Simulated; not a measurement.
Runs of the program on MnPt. Symmetry: P4/mmm, No. 123, tetragonal system. Conventional cell: a = 2.830 Å, b = 2.830 Å, c = 3.660 Å, α = 90.00°, β = 90.00°, γ = 90.00°. Pt (site symmetry 4/mmm) has 8 Mn at 2.71 Å and 4 Pt at 2.83 Å as nearest neighbours. Mn (site symmetry 4/mmm) is surrounded by 8 Pt at 2.71 Å and 4 Mn at 2.83 Å.

```tsv
task	level	cell	k mesh	mesh quality	gap on the mesh (eV)	pressure (GPa)	moment (μB)	relaxed volume (Å³/atom)
relaxation of cell and atoms	PBEsol+D4	relaxed	9 × 9 × 7	not flagged	-	0.0	4.29	14.21
single point	PBE0	as given	5 × 5 × 4	coarse	none	(b)	4.50	-
relaxation of cell and atoms	PBEsol+D3(BJ)	relaxed	9 × 9 × 7	not flagged	none	0.0	(a)	14.01
relaxation of cell and atoms	PBE0	relaxed	5 × 5 × 4	coarse	none	0.0	4.50	15.17
```

Alike in all rows: potentials or basis built-in PAW; spin collinear, ferromagnetic start; cutoff (eV) 420; smearing fermi-dirac 0.05 eV.

**Question.** Fill in the values left out.

**Answer.** (a) 4.25; (b) 7.5.

Caveats: some runs use coarse meshes; the PAW data sets come from PBE, with cores solved anew for the run's functional, which leaves a small shift of forces and pressure; the plane-wave basis is chosen anew once the cell has moved, so the energies of steps on either side of that aren't comparable (some runs); the magnetic or orbital state may not be the lowest (some runs); the thresholds are loose for stress (some runs); pairwise dispersion overbinds metals, which lowers pressure and volume (some runs).

A k mesh can miss the band edges, and the runs leave out spin-orbit coupling on Pt.

A gap of «none» marks a metal or a gap under the smearing width.

Runs at the PBE level aren't shown here.

Wall times with 2 atoms in the input: PBEsol+D4 cell relaxation, 8.2 s; PBEsol+D3(BJ) cell relaxation, 9.1 s; PBE0 single point, 41 s; PBE0 cell relaxation, 3.2 min. They ran on 2 threads of AMD EPYC 9R45 (Zen 5) or Intel Xeon Platinum 8259CL (Skylake/Cascade Lake). Launch command: `dft run input.yaml --threads 2 --pin off --max-ram 5632MiB --backend cpu --events-out ev --progress --plain --runs-dir out`. Each time covers all that its run computed. The hosts were shared with other jobs. The program was a development build.
